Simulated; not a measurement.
## MoS$_{2}$: moving Mo off its site

MoS$_{2}$, R3m, a = 3.153 Å, c = 17.990 Å. The compound has several low-lying forms, and this is one of them. The program: PBE+D3(BJ), PAW, 420 eV, Γ-centred 12×12×12 mesh on 3 atoms, Gaussian smearing 0.05 eV; no spin polarisation.

```
Mo S
1.0
     1.57647    0.91018    5.99653
    -1.57647    0.91018    5.99653
     0.00000   -1.82036    5.99653
Mo S
1 2
Direct
  0.00002 0.00002 0.00002
  0.75356 0.75356 0.75356
  0.57972 0.57972 0.57972
```

Atom 1 (Mo) moves by x along the unit vector (0.000, -0.759, 0.651), with its periodic images; all else is held. y is the free energy of the cell over the start, F the force along the path summed over the moved atoms.

| x (Å) | y (meV) | F (eV/Å) |
| --- | --- | --- |
| -0.3000 | ? | ? |
| -0.2250 | 615.7 | 5.43 |
| -0.1500 | 274.8 | 3.65 |
| -0.0750 | 68.9 | 1.84 |
| 0.0000 | 0.0 | 0.00 |
| 0.0750 | 69.5 | -1.86 |
| 0.1500 | 280.0 | -3.77 |
| 0.2250 | 636.5 | -5.76 |
| 0.2625 | 872.2 | -6.81 |
| 0.3000 | 1148.1 | -7.91 |

Question: Fit y = c2 x² + c3 x³ + c4 x⁴ to the energies of the other rows, give the force constant, and predict energy and force of the missing row.

Answer: Least squares on the rows shown. y = 12243 x² + 914.68 x³ + 2611.6 x⁴. The force constant is 2 c2 = 24.5 eV/Å² (for all images moving together, not for a lone atom). The force −dy/dx at the missing row is 7.38 eV/Å (computed 7.13). At x = -0.3000 the fit asked for gives 1098.3 meV. The run gave 1087.6 meV, so the fit is 10.7 meV too high, a small miss on the scale of the series.

Cost: 10 runs of about 2.8 core-minutes in all, on Intel Xeon 6975P-C (Granite Rapids) (shared hosts).